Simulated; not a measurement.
**What settings do to one calculation: K started on a Cd site next to a S vacancy in spinel CdIn2S4, 13 atoms, charge +1**

unnamed code (PAW, plane waves), atoms fixed. The base input:

```yaml
crystal:
  lattice:
    - [0.000000, 5.424743, 5.424743]
    - [5.424743, 0.000000, 5.424743]
    - [5.424743, 5.424743, 0.000000]
  atoms:
    - { symbol: K, position: [0.117380, 0.128960, 0.123659] }
    - { symbol: Cd, position: [0.882001, 0.869922, 0.881367] }
    - { symbol: In, position: [0.500778, 0.497610, 0.496675] }
    - { symbol: In, position: [0.498507, 0.504612, 0.991989] }
    - { symbol: In, position: [0.503478, 0.988102, 0.504716] }
    - { symbol: In, position: [0.002836, 0.498117, 0.502447] }
    - { symbol: S, position: [0.251167, 0.275221, 0.715286] }
    - { symbol: S, position: [0.267710, 0.724989, 0.260770] }
    - { symbol: S, position: [0.720744, 0.258850, 0.257361] }
    - { symbol: S, position: [0.737615, 0.737349, 0.280629] }
    - { symbol: S, position: [0.741680, 0.735956, 0.740604] }
    - { symbol: S, position: [0.749877, 0.272841, 0.730825] }
    - { symbol: S, position: [0.270094, 0.731871, 0.751648] }
kpoints:
  mp_grid: { grid: [2, 2, 2], shift: [0.5, 0.5, 0.5] }
hamiltonian:
  xc: pbesol
total_charge: 1
scf:
  occupations: { method: fermi_dirac, width: 0.01 }
output:
  forces: true
  eigenvalues: true
  populations: true
  charged_corrections: { epsilon: 17 }
```

Command:

```sh
dft run in.yaml --threads 8 --pin off --max-ram 13300MiB --runs-dir r --events-out ev --progress --plain
```

It converged in 10 iterations and 1.2 s of wall time on 8 threads of an EPYC 9R45 processor, on a host shared with other runs; peak host memory 0.89 GiB; largest force component 2.28 eV/Å. The cutoff was the default, 420 eV. The base isn't a converged reference: it has few k points, and its atoms are unrelaxed. Each run below changes the keys shown and caps the iterations.

```
run                                                             changed         ending  iterations  free energy less the base (meV per atom)  rms change of forces (eV/Å)  change of pressure (GPa)  wall time (s, shared host)
  1               mixing algorithm linear, ecutrho_ratio 8, max_iter 60        refused           –                                         –                            –                         –                           –
  2                                     dispersion d3bjatm, max_iter 60      converged          10                                other zero                        0.006                         –                     1.1 CPU
  3      mixing algorithm broyden, initial_magnetization 2, max_iter 90      converged          17                                       0.0                        0.000                         –                     3.1 CPU
  4                                                          max_iter 6  not converged           –                                         –                            –                         –                           –
  5           width 0.1 eV, ecutwfc 650 eV, max_iter 80, total_charge 7      converged          14                                other zero                        0.706                         –                     2.9 CPU
  6       width 1.0 eV, max_iter 80, k points a 2×2×2 mesh centred on Γ      converged           9                                    -441.4                        0.923                         –                     1.3 CPU
  7                                        max_iter 6, dispersion rvv10        refused           –                                         –                            –                         –                           –
  8             accuracy low, xc_grid 3 (2 is the default), max_iter 70      converged          10                                       0.0                        0.000                         –                     1.2 CPU
  9                                        mixing beta 0.01, max_iter 4  not converged           –                                         –                            –                         –                           –
 10  ecutwfc 240 eV, max_iter 70, k points the single k point (½, ½, ½)      converged          10                                     683.5                        0.365                         –                     0.5 CPU
```

«Other zero»: another functional, charge or dispersion term moves the zero of energy, so the difference says nothing of accuracy.

Question: Which changes leave the result alone, and which of the same physical model moves the forces most?

Answer: The forces move by under 0.002 eV/Å in runs 3, 8. Run 6 (width 1.0 eV, max_iter 80, k points a 2×2×2 mesh centred on Γ) moves them most among the runs with the same functional, charge and dispersion term, by 0.923 eV/Å.

Question: Why did some runs give no result?

Answer: - run 1: YAML parse error: error: line 29 column 24: unknown variant `linear`, expected one of auto, anderson, broyden, msr1
- run 4: did not converge after 6 iterations: dr2 = 8.10e-5 (threshold 1.00e-7), under the density mixer `msr1`, which `scf.mixing.algorithm: auto` chose by the deck's other keys (type `scf.mixing.algorithm: msr1` to keep it);
- run 7: inconsistent input (hamiltonian.dispersion, hamiltonian.xc): `dispersion: rvv10` has no transferable b for PBE exchange — Sabatini et al. (2013) fitted b=6.3 to rPW86, and the PBE refits of Peng & Perdew (2017) are task-dependent (b=6.6 S22 / b=10.0 layered). …
- run 9: did not converge after 4 iterations: dr2 = 4.02e-2 (threshold 1.00e-7), under the density mixer `msr1`, which `scf.mixing.algorithm: auto` chose by the deck's other keys (type `scf.mixing.algorithm: msr1` to keep it);
